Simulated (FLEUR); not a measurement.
Input of a FLEUR MaX-R8.1 (later development tree) run:

File inp.xml:

```xml
<?xml version="1.0" encoding="UTF-8" standalone="no"?>
<fleurInput fleurInputVersion="0.39">
   <comment>
      LiO                                                                                                 
   </comment>
   <calculationSetup>
      <cutoffs Kmax="4.5" Gmax="22.5" GmaxXC="22.5" numbands="0"/>
      <scfLoop itmax="60" minDistance="0.00001" maxIterBroyd="15" imix="Anderson" alpha="0.05" precondParam="0.0" spinf="2.0" sdNocoIR="T"/>
      <coreElectrons ctail="T" frcor="F" kcrel="0" coretail_lmax="0"/>
      <xcFunctional name="pbe" relativisticCorrections="F"/>
      <magnetism jspins="1"/>
      <soc l_soc="F" theta="0.0" phi="0.0" spav="F"/>
      <expertModes spex="0" secvar="F"/>
      <geometryOptimization l_f="F" forcealpha="1.0" forcemix="BFGS" epsdisp="0.00001" epsforce="0.00001"/>
      <ldaU l_linMix="F" mixParam="0.05" spinf="1.0"/>
   </calculationSetup>
   <cell>
      <bzIntegration valenceElectrons="9.0" mode="hist" fermiSmearingEnergy="0.00183747">
         <kPointListSelection listName="default-1"/>
         <!-- k-points included here -->
         <xi:include xmlns:xi="http://www.w3.org/2001/XInclude" href="kpts.xml"> </xi:include>
      </bzIntegration>
      <!-- symmetry operations included here -->
      <xi:include xmlns:xi="http://www.w3.org/2001/XInclude" href="sym.xml"> </xi:include>
      <bulkLattice scale="1.0">
         <bravaisMatrix>
            <row-1>    4.7963535610958763     0.0000000000000000     0.0000000000000000</row-1>
            <row-2>    0.0000000000000000     4.7963535610958763     0.0000000000000000</row-2>
            <row-3>    0.0000000000000000     0.0000000000000000     4.7963535610958763</row-3>
         </bravaisMatrix>
      </bulkLattice>
   </cell>
   <atomSpecies>
      <species name="Oxygen (O)" element="O" atomicNumber="8">
         <mtSphere radius="1.9" gridPoints="635" logIncrement="0.017"/>
         <atomicCutoffs lmax="7" lnonsphr="5"/>
         <electronConfig flipSpins="F">
            <coreConfig>(1s1/2)</coreConfig>
            <valenceConfig>(2s1/2) (2p1/2) (2p3/2)</valenceConfig>
            <stateOccupation state="(2p1/2)" spinUp="0.666667" spinDown="0.666667"/>
            <stateOccupation state="(2p3/2)" spinUp="1.333333" spinDown="1.333333"/>
         </electronConfig>
         <energyParameters s="2" p="2" d="3" f="4"/>
         <lo type="SCLO" l="0" n="2" eDeriv="2"/>
         <lo type="SCLO" l="1" n="2" eDeriv="2"/>
         <lo type="SCLO" l="2" n="3" eDeriv="2"/>
      </species>
      <species name="Lithium (Li)" element="Li" atomicNumber="3">
         <mtSphere radius="1.9" gridPoints="635" logIncrement="0.015"/>
         <atomicCutoffs lmax="7" lnonsphr="5"/>
         <electronConfig flipSpins="F">
            <coreConfig></coreConfig>
            <valenceConfig>(1s1/2) (2s1/2)</valenceConfig>
            <stateOccupation state="(2s1/2)" spinUp="0.500000" spinDown="0.500000"/>
         </electronConfig>
         <energyParameters s="2" p="2" d="3" f="4"/>
         <lo type="SCLO" l="0" n="1" eDeriv="0"/>
         <lo type="SCLO" l="1" n="2" eDeriv="2"/>
         <lo type="SCLO" l="2" n="3" eDeriv="2"/>
      </species>
   </atomSpecies>
   <atomGroups>
      <atomGroup species="Oxygen (O)">
         <relPos label="                   1">.0000000000 .0000000000 .0000000000</relPos>
         <force calculate="T" relaxXYZ="TTT"/>
      </atomGroup>
      <atomGroup species="Lithium (Li)">
         <relPos label="                   2">1.000/2.000 1.000/2.000 1.000/2.000</relPos>
         <force calculate="T" relaxXYZ="TTT"/>
      </atomGroup>
   </atomGroups>
   <output dos="F" band="F" slice="F">
      <checks vchk="F" cdinf="F"/>
      <bandDOS minEnergy="-.5*Htr" maxEnergy="0.5*Htr" sigma="0.015" storeEVData="T"/>
      <vacuumDOS vacdos="F" integ="F" star="F" nstars="0" locx1="0.0" locy1="0.0" locx2="0.0" locy2="0.0" nstm="0" tworkf="0.0"/>
      <unfoldingBand unfoldBand="F" supercellX="1" supercellY="1" supercellZ="1"/>
      <plotting iplot="0" polar="F">
         <plot TwoD="T" vec1="  1.0  0.0  0.0" vec2="  0.0  1.0  0.0" vec3="  0.0  0.0  1.0" zero="  0.0  0.0  0.0" file="plot"/>
      </plotting>
      <chargeDensitySlicing numkpt="0" minEigenval="0.0" maxEigenval="0.0" nnne="0" pallst="F"/>
      <specialOutput eonly="F"/>
      <moessbauerParams electricFieldGradient="T" isomerShift="T" coreHyperfine="T" valenceHyperfine="T"/>
      <magneticCircularDichroism mcd="F" energyLo="-10.0" energyUp="0.0"/>
   </output>
  <!-- We include the file relax.xml here to enable relaxations (see documentation) -->
  <xi:include xmlns:xi="http://www.w3.org/2001/XInclude" href="relax.xml"> <xi:fallback/> </xi:include>
</fleurInput>
```

The input crystal.txt:

```
LiO
&input cartesian=F /
2.5381210000  0.0000000000  0.0000000000
0.0000000000  2.5381210000  0.0000000000
0.0000000000  0.0000000000  2.5381210000
1.8897261246
1.0 1.0 1.0

2
8 0.0000000000  0.0000000000  0.0000000000
3 0.5000000000  0.5000000000  0.5000000000

&kpt div1=10 div2=10 div3=10 gamma=T /
```

Potentials or basis: all-electron, FLAPW.

Command:

```sh
$ inpgen -f crystal.txt -profile moderate
$ # inp.xml edited to the form shown
$ fleur_MPI
```

Problem. Predict the band gap on the k mesh.

Solution. None (metal or under the smearing width).

Core levels (eV from the Fermi level):
| atom | levels |
| --- | --- |
| 1 O | 1s1/2 -505.2 |

Caveat: an odd number of electrons without spin polarisation forces a metal; a magnetic or distorted state may lie lower.

Run time: the PBE single point behind this (2 atoms in its input) took 13 s on one thread of Arm Neoverse V1. Command: `inpgen -f crystal.txt -profile moderate; fleur_MPI`. The host was shared with other jobs, which can slow a run.
